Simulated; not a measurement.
**SCF settings and convergence: MnS**

The cell (2 atoms) is MnS as an experimental structure (space group F-43m). Source: COD entry 9008854; it may be a high-temperature, high-pressure or metastable form.

```
CELL_PARAMETERS angstrom
0.00000 2.80000 2.80000
2.80000 0.00000 2.80000
2.80000 2.80000 0.00000
ATOMIC_POSITIONS crystal
Mn 0.00000 0.00000 0.00000
S 0.75000 0.75000 0.75000
```

Atoms are numbered from 1 in the order listed.

These are results of DFT, PBE, PAW, plane waves, scalar-relativistic (development build ahead of 0.2.0), not measurements.

```json
{
 "Plane-wave cutoff": "420 eV",
 "k-point mesh": "7×7×7 (Γ-centred)",
 "Occupations": "Fermi–Dirac smearing, 0.05 eV",
 "Valence electrons": "21",
 "Spin": "collinear, starting moments Mn1 4.50 μB"
}
```

The total moment includes the space between the atomic spheres.

The starting density is a sum of atomic densities. β is the mixing step of the charge; the magnetisation has a step of its own, which the program sets unless it is named.

With one magnetic atom in the cell its copies can only be parallel; orders in a larger cell may lie lower. Only one magnetic start was run, with no search, so the state need not be the lowest.

Command:
```sh
dft run input.yaml --threads 2 --pin off --max-ram 5120MiB --backend cpu --events-out ev --progress --plain --runs-dir out
```

Machine: 2 threads of Arm Neoverse V1, with other jobs on the host.

Each row changes the named settings. The search for lower states is off throughout, and rows that name a mixer don't switch to direct minimisation unless they say so. “A, then B” is a new run with the settings A changed by B. Counts include iterations that the program adds to test a close or to solve more bands, and some failed runs stop two short of their limit.

| settings | iteration limit | outcome | wall time (s) | result against the default run |
| --- | --- | --- | --- | --- |
| default SCF settings | default | converged in 10 iterations | 1.8 | reference |
| linear mixing, β 1.0, Kerker | 100 | not converged after 100 iterations | 39 | cycles |
| linear mixing, β 1.0, Kerker, then β lowered to 0.25 | 100 | converged in 63 iterations | 5.6 | the same free energy |
| linear mixing, β 1.0, Kerker, then mixing history raised to 8 | 100 | converged in 16 iterations | 2.8 | the same free energy |
| linear mixing, β 1.0, Kerker, then a switch to direct minimisation allowed after 20 iterations, with a limit of 100 | 100 | converged in 59 iterations | 31 | the same free energy |
| linear mixing, β 1.0, Kerker, then preconditioner removed | 100 | not converged after 100 iterations | 91 | cycles |
| Fermi–Dirac width 0.01 eV, no switch to direct minimisation | 100 | converged in 9 iterations | 1.8 | free energy shifted by +2.4 meV/atom, zero-width estimate shifted by +0.4 meV/atom |
| Broyden, β 0.3, history 2, no preconditioner | 100 | converged in 13 iterations | 2.3 | the same free energy |
| Methfessel–Paxton smearing, width 2.0 eV | 100 | converged in 11 iterations | 2.5 | free energy shifted by +94.6 meV/atom, zero-width estimate shifted by +60.9 meV/atom, so these numbers say nothing of the material, pressure -5.1 GPa against 0.8, moments Mn1 3.76 μB against Mn1 4.14 |
| cold smearing, width 0.15 eV | 100 | converged in 10 iterations | 1.8 | free energy shifted by +1.0 meV/atom, zero-width estimate shifted by -0.2 meV/atom |
| Anderson, β 0.2, history 12, no preconditioner | 100 | converged in 12 iterations | 2.1 | the same free energy |
| MSR1 mixing, preconditioner none | 100 | converged in 9 iterations | 1.8 | the same free energy |
| 1 band beyond the filled ones | 100 | input refused | 0.05 | inconsistent input (scf.n_extra_bands): n_bands = 12 cannot host the net starting moment ∣Σ_I m_I∣ = 4.5000 μB: [...] |
| 1 band beyond the filled ones, then 12 bands beyond the filled ones | 100 | converged in 10 iterations | 2.2 | the same free energy |
| Broyden, β 0.4, magnetisation mixing 0.4 | 100 | converged in 12 iterations | 2.1 | the same free energy |
| direct minimisation | 150 | converged in 9 iterations | 4.5 | the same free energy |

With the default settings (MSR1 mixing, preconditioner Kerker) the run converges, spin-polarised, site moments Mn1 4.14 μB, total 4.89 μB per cell, no gap on the k-mesh. At the default threshold and band count the same state takes 9 iterations at best (“MSR1 mixing, preconditioner none”) and 63 at worst (“linear mixing, β 1.0, Kerker, then β lowered to 0.25”). 3 of 16 runs gave no result.
